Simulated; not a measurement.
# HgF: checking an input

The cell (4 atoms) is HgF in the coordinates of a database entry, unrelaxed (space group I4/mmm). Forces or pressure are large there, so the entry is far from the computed equilibrium and may be faulty or of a sample under other conditions. Source: COD entry 9008977; the sample's temperature and pressure aren't taken into account, and it need not be the stable phase.

Level of theory: DFT, PBE, PAW, plane waves, scalar-relativistic.

```yaml
crystal:
  lattice:
    - [-1.83, 1.83, 5.45]
    - [1.83, -1.83, 5.45]
    - [1.83, 1.83, -5.45]
  atoms:
    - { symbol: Hg, position: [0.111, 0.111, 0.0] }
    - { symbol: Hg, position: [0.889, 0.889, 0.0] }
    - { symbol: F, position: [0.323, 0.323, 0.0] }
    - { symbol: F, position: [0.677, 0.677, 0.0] }
hamiltonian:
  xc: pbe
  pseudopotentials: { kind: paw }
basis:
  ecutwfc: 420
kpoints:
  mp_grid: { grid: [7, 7, 9] }
scf:
  occupations: { method: fermi_dirac, width: 0.02 }
  lower_state_search: "off"
  maxiter: 80
output:
  forces: true
  stress: true
```

Gaps of semilocal functionals run low against measured ones.

The run was started with:
```sh
dft run input.yaml --threads 2 --pin off --max-ram 5120MiB --backend cpu --events-out ev --progress --plain --runs-dir out
```

Machine: 2 threads of Arm Neoverse V2 (shared host).

Problem. Does the program run this input?

Solution. No, it refuses it: YAML parse error: error: line 21 column 3: unknown field `maxiter`, expected one of max_iter, algorithm, n_extra_bands, self_checks, convergence, lower_state_search, omitted_lower_state_checks, lower_solution_reach, mixing, occupations, eigensolver, initial_density, exx [...]

Problem. What has to change?

Solution. The fault: misspelt key scf.maxiter. The key is scf.max_iter. Without it the same cell converges in 7 iterations, with a gap of 1.50 eV on the k-mesh.
